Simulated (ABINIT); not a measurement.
Wanted: the native input for an ABINIT 10.8.3 (patched build) run.

```yaml
Task: equation of state
Functional: revPBE
Dispersion: D3(BJ)
Potentials_or_basis: JTH PAW PBE v2.0
Cutoff: 680 eV
k_mesh: 10 × 10 × 10
Occupations: fermi-dirac, width 0.05 eV
Spin: no spin polarisation
Fine-grid_cutoff: 1278.94 eV
Exchange_and_correlation_inside_the_PAW_spheres: full angular mesh (pawxcdev 0, this build's default; the released program takes 1)
```

The system is TaN.

```
Ta N
1.0
     0.00000    2.21132    2.21132
     2.21132    0.00000    2.21132
     2.21132    2.21132    0.00000
Ta N
1 1
Direct
  0.50000 0.50000 0.50000
  0.00000 0.00000 0.00000
```

The cell comes from a database or a generator and needn't be the stable form of this composition.

These files were run (other wordings do the same):

run.abi

```
# Datasets: one volume each
ndtset 7
getwfk -1
scalecart1 3*0.9795861087
scalecart2 3*0.9864848297
scalecart3 3*0.9932883884
scalecart4 3*1.0000000000
scalecart5 3*1.0066227096
scalecart6 3*1.0131594038
scalecart7 3*1.0196128224

# Pseudopotentials
pp_dirpath "./"
pseudos "Ta.GGA_PBE-JTH.xml, N.GGA_PBE-JTH.xml"

# Structure
acell 3*1.0
rprim
     0.0000000000     4.1787948431     4.1787948431
     4.1787948431     0.0000000000     4.1787948431
     4.1787948431     4.1787948431     0.0000000000
ntypat 2
znucl 73 7
natom 2
typat 1 2
xred
     0.5000000000     0.5000000000     0.5000000000
     0.0000000000     0.0000000000     0.0000000000

# Plane-wave basis
ecut 680.284656 eV
pawecutdg 47.0

# k points
kptopt 1
ngkpt 10 10 10
nshiftk 1
shiftk 0.0 0.0 0.0

# Exchange and correlation
ixc 14
vdw_xc 7

# Bands and occupations
nband 13
occopt 3
tsmear 0.05 eV

# SCF cycle
nstep 100
tolvrs 1.0e-9

# Output
iomode 3
prtwf 1
prtden 0
prteig 0
prtebands 0
enunit 1
```

Potentials or basis: JTH PAW PBE v2.0.

The run is started by

```console
$ abinit run.abi > log 2>&1
```

Results of the run:

```yaml
Equilibrium_volume: 10.44 Å³/atom
Bulk_modulus: 355 GPa
Pressure_derivative_of_the_bulk_modulus: 4.5
```

Caveat: the cutoff is too short for stress, so the log's stress isn't used; pressures at fixed basis lie under the slope of the energies; the PAW data sets were made with another functional, which shifts forces and pressure a little.

It took 3.2 min on 1 thread of Intel(R) Xeon(R) Platinum 8259CL CPU @ 2.50GHz (Skylake/Cascade Lake), with other jobs on the host, peak memory 0.15 GiB.
